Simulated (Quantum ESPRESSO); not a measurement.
HfTe2 under changes of volume

One of the cells (32.358 Å³/atom); the others are scaled copies at fixed shape and fractional positions:

```
CELL_PARAMETERS angstrom
3.99240 0.00000 0.00000
-1.99620 3.45752 0.00000
0.00000 0.00000 7.03236
ATOMIC_POSITIONS crystal
Hf 0.00000 0.00000 0.00000
Te 0.66667 0.33333 0.75270
Te 0.33333 0.66667 0.24730
```

The cell is a database's computed one.

| Item | Value |
| --- | --- |
| Program | Quantum ESPRESSO 7.5 |
| Functional | LDA |
| Potentials or basis | PseudoDojo 0.4.1 SR LDA standard |
| Cutoff | 1088 eV |
| Density cutoff | 4354 eV |
| k mesh | 8 × 8 × 4 |
| Occupations | fermi-dirac, width 0.05 eV |
| Spin | no spin polarisation |

| volume (Å³/atom) | energy over the lowest point (meV/atom) | pressure (GPa) | largest force (eV/Å) |
| --- | --- | --- | --- |
| 30.416 | 0.00 | -0.4 | 0.363 |
| 31.063 | 4.37 | -1.8 | 0.130 |
| 31.711 | 13.85 | -3.0 | 0.087 |
| 32.358 | 27.96 | -4.0 | 0.289 |
| 33.005 | 46.24 | -5.0 | 0.476 |
| 33.652 | ? | ? | ? |
| 34.299 | 93.60 | -6.7 | 0.808 |

Q: What does the run at 33.652 Å³/atom give?

A: Energy over the lowest point 68.26 meV/atom; pressure -5.9 GPa; largest force 0.646 eV/Å.

Worked out: A Birch-Murnaghan fit of order 3 (a polynomial in V^(-2/3)) to the other rows has its minimum at 30.24 Å³/atom, just outside them, with B0 = V·E''(V) = 68 GPa and B' = 4.0 at fixed shape and positions, which overstates the stiffness. It gives 68.23 meV/atom at 33.652 Å³/atom, against the run's 68.26, and -dE/dV = -5.9 GPa, against -5.9.

Energies are extrapolated to zero smearing.

Time and hardware: 7 timed runs behind this (LDA single point; inputs of 3 atoms) needed 2.3 to 2.6 min of wall time each (median 2.4 min), on one thread of Arm Neoverse V1. Launch command: `OMP_NUM_THREADS=1 pw.x -in pw.in > pw.out`. The hosts were shared with other jobs.
